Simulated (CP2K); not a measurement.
Runs of CP2K 2026.2 on MnO. It takes space group Fm-3m (No. 225, cubic). Conventional cell: a = 4.448 Å, b = 4.448 Å, c = 4.448 Å, α = 90.00°, β = 90.00°, γ = 90.00°. Around Mn (site symmetry m-3m) lie 6 O at 2.22 Å. Around O (site symmetry m-3m) lie 6 Mn at 2.22 Å. The cell is a database's computed one.

```csv
level,potentials or basis,smearing,EPS_DEFAULT,NGRIDS,points a segment of the path (NPOINTS),bands added on the path,CUTOFF of the grids,pressure (GPa),moment (μB)
PBE,"GTH_POTENTIALS Mn GTH-PBE-q15; POTENTIAL_UZH O GTH-PBE-q6; TZVP-MOLOPT-SR-GTH, TZVP-MOLOPT-PBE-GTH basis",fermi-dirac 0.1 eV,1.0E-9,5,6,6,600 Ry,1.8,4.85
r2SCAN,"POTENTIAL_UZH Mn GTH-SCAN-q15, O GTH-SCAN-q6; TZVP-MOLOPT-SR-GTH, TZVP-MOLOPT-SCAN-GTH basis",fermi-dirac 0.05 eV,1.0E-9,5,10,4,850 Ry,(a),5.00
LDA,"GTH_POTENTIALS Mn GTH-PADE-q15, O GTH-PADE-q6; TZVP-MOLOPT-SR-GTH, TZVP-MOLOPT-PBE-GTH basis",fermi-dirac 0.05 eV,1.0E-10,4,6,2,600 Ry,-14.8,4.79
PBEsol,"GTH_POTENTIALS Mn GTH-PBE-q15; POTENTIAL_UZH O GTH-PBE-q6; TZVP-MOLOPT-SR-GTH, TZVP-MOLOPT-PBE-GTH basis",fermi-dirac 0.0259 eV,1.0E-9,4,10,6,600 Ry,-5.2,4.82
```

Alike in all rows: task band structure; spin collinear, ferromagnetic start; cell as given; k mesh 10 × 10 × 10.

Problem. Estimate the missing entries.

Solution. (a) 0.6.

Caveats: the basis of atomic orbitals isn't converged, which shifts pressures, moduli and gaps; a cell with one magnetic atom can't hold antiferromagnetic order, which such compounds often take; the potentials were made for another functional, which shifts forces and pressure (some runs).

Wall-clock times with 2 atoms in the input: LDA band structure, 94 s; PBEsol band structure, 2.1 min; r2SCAN band structure, 2.6 min; PBE band structure, 2.9 min. They ran on one thread of Arm Neoverse V2. Launch command: `OMP_NUM_THREADS=1 cp2k.psmp -i mno_bands.inp -o mno_bands.out`. The times give a sense of scale, and aren't a controlled comparison. The hosts were shared with other jobs.
